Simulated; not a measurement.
## Energy landscape near a RbAu structure

Method: DFT PBE, scalar-relativistic, plane waves, PAW.

Settings: cutoff 420 eV, Γ-centred mesh 10×10×10 on the computed 2-atom cell, Gaussian smearing of 0.05 eV; no spin polarisation.

Reference cell:

```
Rb Au
1.0
     4.09800    0.00000    0.00000
     0.00000    4.09800    0.00000
     0.00000    0.00000    4.09800
Rb Au
1 1
Direct
  0.50000 0.50000 0.50000
  0.00000 0.00000 0.00000
```

Each variant moves atoms of this cell by the vectors given, if any (Å), and then applies a symmetric strain (tensor components, Cartesian axes). The reference cell isn't relaxed at this level. Energies are per atom at zero smearing, counted from the lowest variant. Pressure is positive in compression.

1. strain (xx yy zz yz xz xy, %) -2.69 -2.69 -2.69 0.00 0.00 0.00
2. strain (xx yy zz yz xz xy, %) 1.52 1.52 1.52 0.00 0.00 0.00
3. strain (xx yy zz yz xz xy, %) -0.04 -3.04 -0.04 0.00 -1.26 0.00
4. strain (xx yy zz yz xz xy, %) 2.38 2.38 2.38 0.00 0.00 0.00
5. strain (xx yy zz yz xz xy, %) 1.67 1.67 4.67 0.00 0.00 0.00; moves: Rb1 (0.000, 0.000, 0.060); Au2 (0.000, 0.000, -0.060)
6. strain (xx yy zz yz xz xy, %) 3.77 3.77 3.77 0.00 0.00 0.00
7. strain (xx yy zz yz xz xy, %) 2.47 2.70 4.08 -0.90 0.35 -0.99; moves: Rb1 (0.067, 0.017, -0.072); Au2 (-0.067, -0.017, 0.072)
8. strain (xx yy zz yz xz xy, %) 5.98 -3.02 5.98 0.00 0.00 0.00; moves: Rb1 (0.000, 0.030, 0.000); Au2 (0.000, -0.030, 0.000)

Q: Order the variants by energy, lowest first.

A: 4 (0.0 meV/atom), 2 (0.9 meV/atom), 6 (2.2 meV/atom), 5 (4.1 meV/atom), 7 (9.4 meV/atom), 8 (9.7 meV/atom), 3 (17.7 meV/atom), 1 (37.3 meV/atom). Neighbours within 1 meV/atom are level.

Q: Order them by pressure, highest first.

A: 1 (2.65 GPa), 3 (1.59 GPa), 2 (0.32 GPa), 4 (0.00 GPa), 5 (-0.05 GPa), 7 (-0.08 GPa), 8 (-0.23 GPa), 6 (-0.45 GPa).

Spin–orbit coupling is left out, which can shift energies with elements as heavy as these.

Run times: 8 timed runs behind this (PBE single point; inputs of 2 atoms) needed 2 to 37 s of wall time each (median 4.4 s), on one thread (processor not recorded). The program was a development build.
